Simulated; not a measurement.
Runs of the program on MnSe. Symmetry: Fm-3m, No. 225, cubic system. Conventional cell: a = 5.469 Å, b = 5.469 Å, c = 5.469 Å, α = 90.00°, β = 90.00°, γ = 90.00°. Se (site symmetry m-3m) has 6 Mn at 2.73 Å as nearest neighbours. Around Mn (site symmetry m-3m) lie 6 Se at 2.73 Å. The cell is a database's computed one.

```tsv
task	level	U	cell	k mesh	cutoff (eV)	points for each segment of the path	hubbard projectors	double counting	mesh quality	gap on the mesh (eV)	pressure (GPa)	moment (μB)
band structure	r2SCAN	-	as given	8 × 8 × 8	500	14	-	-	not flagged	none	0.0	4.99
band structure	LDA+U	Mn d U = 2 eV	as given	8 × 8 × 8	420	14	ortho-atomic (the default)	fll (the default)	not flagged	none	(a)	(b)
band structure	HSE06	-	as given	4 × 4 × 4	420	4	-	-	coarse	1.00	-	5.00
relaxation of cell and atoms	r2SCAN+D4	-	relaxed	8 × 8 × 8	500	-	-	-	not flagged	none	0.0	4.98
```

Alike in all rows: potentials or basis built-in PAW; spin collinear, ferromagnetic start; smearing fermi-dirac 0.05 eV.

**Question.** Fill in the values left out.

**Answer.** (a) -4.4; (b) 4.97.

Caveats: some runs use coarse meshes; the magnetic or orbital state may not be the lowest; a cell with one magnetic atom can't hold antiferromagnetic order, which such compounds often take; the PAW data sets come from PBE, with cores solved anew for the run's functional, which leaves a small shift of forces and pressure; semilocal functionals often make such compounds metallic where correlation or magnetic order opens a gap, which also shifts bond lengths (some runs); the plane-wave basis is chosen anew once the cell has moved, so the energies of steps on either side of that aren't comparable (some runs); pairwise dispersion overbinds metals, which lowers pressure and volume (some runs).

A k mesh can miss the band edges, and the runs leave out spin-orbit coupling on Se.

A gap of «none» marks a metal or a gap under the smearing width.

Not every run made on this cell is shown here.

Wall time of the runs with 2 atoms in the input: LDA+U band structure, 6.8 s; r2SCAN band structure, 11 s; r2SCAN+D4 cell relaxation, 19 s; HSE06 band structure, 3.3 min. They ran on 2 threads of Arm Neoverse V1 or Arm Neoverse V2. Launch command of the longest: `dft run input.yaml --threads 2 --pin off --max-ram 5632MiB --backend cpu --events-out ev --progress --plain --runs-dir out`. Each time covers all that its run computed. The hosts were shared, and the program was a development build.
